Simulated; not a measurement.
BiCl3 with a Bi vacancy: field gradients at two levels of theory

Cell: a supercell of BiCl3 (space group Pnma) built from a Materials Project structure (computed, not necessarily an observed phase), with the ions relaxed around the defect (PBE).

```
CELL_PARAMETERS angstrom
0.00000 8.87048 6.39857
7.70941 0.00000 6.39857
7.70941 8.87048 0.00000
ATOMIC_POSITIONS crystal
Bi 0.84861 0.65857 0.90139
Bi 0.14816 0.32330 0.11602
Bi 0.63398 0.83749 0.60184
Bi 0.84461 0.15337 0.90539
Bi 0.33774 0.66230 0.41226
Bi 0.65881 0.34135 0.58923
Bi 0.16077 0.83940 0.09119
Cl 0.62290 0.01015 0.32268
Cl 0.13232 0.52534 0.80500
Cl 0.03855 0.28108 0.39269
Cl 0.56381 0.78713 0.87957
Cl 0.47643 0.38468 0.46101
Cl 0.98491 0.86701 0.95403
Cl 0.19787 0.94792 0.23383
Cl 0.69688 0.42916 0.74366
Cl 0.41632 0.21582 0.83249
Cl 0.91751 0.71463 0.33368
Cl 0.08198 0.27061 0.66802
Cl 0.58388 0.77971 0.16612
Cl 0.27319 0.57057 0.98935
Cl 0.76065 0.08310 0.47681
Cl 0.33987 0.00374 0.41013
Cl 0.72388 0.41481 0.02612
Cl 0.00634 0.11970 0.05312
Cl 0.51617 0.62961 0.55213
Cl 0.28899 0.57213 0.27357
Cl 0.79597 0.05595 0.76509
Cl 0.87043 0.48051 0.18619
Cl 0.35731 0.96232 0.71145
Cl 0.42732 0.20572 0.12710
Cl 0.94500 0.71265 0.61768
```

Atom numbers follow the list; atoms alike are taken as one site, whose name carries the number of the first.

First run. All values are calculated (DFT, PBE, plane waves and PAW, scalar-relativistic, collinear spin, 420 eV cutoff, Γ-centred 2×2×2 k-points, Fermi–Dirac smearing 0.01 eV, cell charge -1), not measured. Start moments as typed (μB): 0 0 0 0 0 0 0 0.5 0 0 0 0 0 0 0 0 0 0 0 0 0 0.5 0 0 0 0 0 0 0 0.5 0 by atom.

```json
{"site": "Bi1", "atom": "1", "V_zz (10²¹ V/m²)": "-15.38", "η": "0.87", "m (μB)": "0.00"}
{"site": "Bi2", "atom": "2", "V_zz (10²¹ V/m²)": "-22.2", "η": "0.31", "m (μB)": "0.00"}
{"site": "Bi4", "atom": "4", "V_zz (10²¹ V/m²)": "-39.1", "η": "0.41", "m (μB)": "0.00"}
{"site": "Bi5", "atom": "5", "V_zz (10²¹ V/m²)": "-22.6", "η": "0.40", "m (μB)": "0.00"}
{"site": "Bi6", "atom": "6", "V_zz (10²¹ V/m²)": "-19.27", "η": "0.80", "m (μB)": "0.00"}
{"site": "Cl8", "atom": "8", "V_zz (10²¹ V/m²)": "22.9", "η": "0.77", "m (μB)": "0.42"}
{"site": "Cl9", "atom": "9", "V_zz (10²¹ V/m²)": "12.87", "η": "0.66", "m (μB)": "0.00"}
{"site": "Cl11", "atom": "11", "V_zz (10²¹ V/m²)": "-11.16", "η": "1.00", "m (μB)": "0.00"}
{"site": "Cl12", "atom": "12", "V_zz (10²¹ V/m²)": "15.45", "η": "0.59", "m (μB)": "0.00"}
{"site": "Cl13", "atom": "13", "V_zz (10²¹ V/m²)": "-11.88", "η": "0.89", "m (μB)": "0.00"}
{"site": "Cl14", "atom": "14", "V_zz (10²¹ V/m²)": "-11.58", "η": "0.97", "m (μB)": "0.00"}
{"site": "Cl15", "atom": "15", "V_zz (10²¹ V/m²)": "11.30", "η": "0.91", "m (μB)": "0.02"}
{"site": "Cl19", "atom": "19", "V_zz (10²¹ V/m²)": "18.66", "η": "0.29", "m (μB)": "0.00"}
{"site": "Cl22", "atom": "22", "V_zz (10²¹ V/m²)": "-22.3", "η": "0.01", "m (μB)": "0.73"}
```

Second run. The same atoms and settings, except that the functional is r2SCAN and the cutoff is 500 eV.

Problem. Given the first result, estimate the second.

Solution. 

```csv
site,atom,V_zz,η,change of V_zz,m (μB)
Bi1,1,-17.53,0.85,-2.15,0.00
Bi2,2,-24.5,0.37,-2.27,0.00
Bi4,4,-42.8,0.40,-3.70,0.00
Bi5,5,-25.2,0.41,-2.57,0.00
Bi6,6,-21.6,0.76,-2.36,0.00
Cl8,8,23.8,0.69,+0.93,0.45
Cl9,9,12.56,0.60,-0.31,0.00
Cl11,11,10.89,0.94,–,0.00
Cl12,12,15.15,0.56,-0.30,0.00
Cl13,13,-11.25,0.95,+0.63,0.00
Cl14,14,11.17,0.95,–,0.00
Cl15,15,11.06,0.86,-0.24,0.01
Cl19,19,18.23,0.29,-0.43,0.00
Cl22,22,-22.7,0.02,-0.48,0.76
```

The largest change of V_zz along a kept axis is on Bi4, from -39.1 to -42.8. In per cent, |V_zz| changes by +9 to +14 on Bi, -5 to +4 on Cl (all sites that start above 0.5, bar those whose gradient vanishes or changes sign or whose main axis turns by over 40°). On Cl14, Cl11 the largest principal value lies along another axis in the second run, so the two V_zz can't be compared directly. The table leaves out 5 of the 19 sites, with |V_zz| up to 21.50; their tensors move by 0.49 at most along any direction. The statements above cover all sites.

The defect repeats with the cell of 31 atoms, so it feels its images: sites between two images don't show the values beside a lone defect, and zeros or small values of η there can come from the images' arrangement. Bi and Cl carry a gradient in the pure host already, so the values there aren't the defect's effect alone. The relaxation keeps the symmetry of the vacancy's site, so distortions that break it, Jahn–Teller ones too, aren't explored. A uniform background compensates the cell's charge.
For the first run: Spin–orbit coupling is left out, which by the program's warning shifts gradients at and beside heavy atoms such as Bi by some per cent, and by up to a factor of two.
For the second run: The program didn't check the stability of this electronic state in full, so a lower one may lie near. Spin–orbit coupling is left out, which by the program's warning shifts gradients at and beside heavy atoms such as Bi by some per cent, and by up to a factor of two.

Timing: of two timed runs behind this (inputs of 31 atoms), the shorter took 2.5 min of wall time and the longer 5.9 min, on 4 threads of Intel Xeon Platinum 8488C (Sapphire Rapids). Launch command: `dft run input.yaml --threads 4 --pin off --max-ram 8192MiB --backend cpu --events-out ev --progress --plain --runs-dir out`. The machines were shared, so the times are rough. The program was a development build.
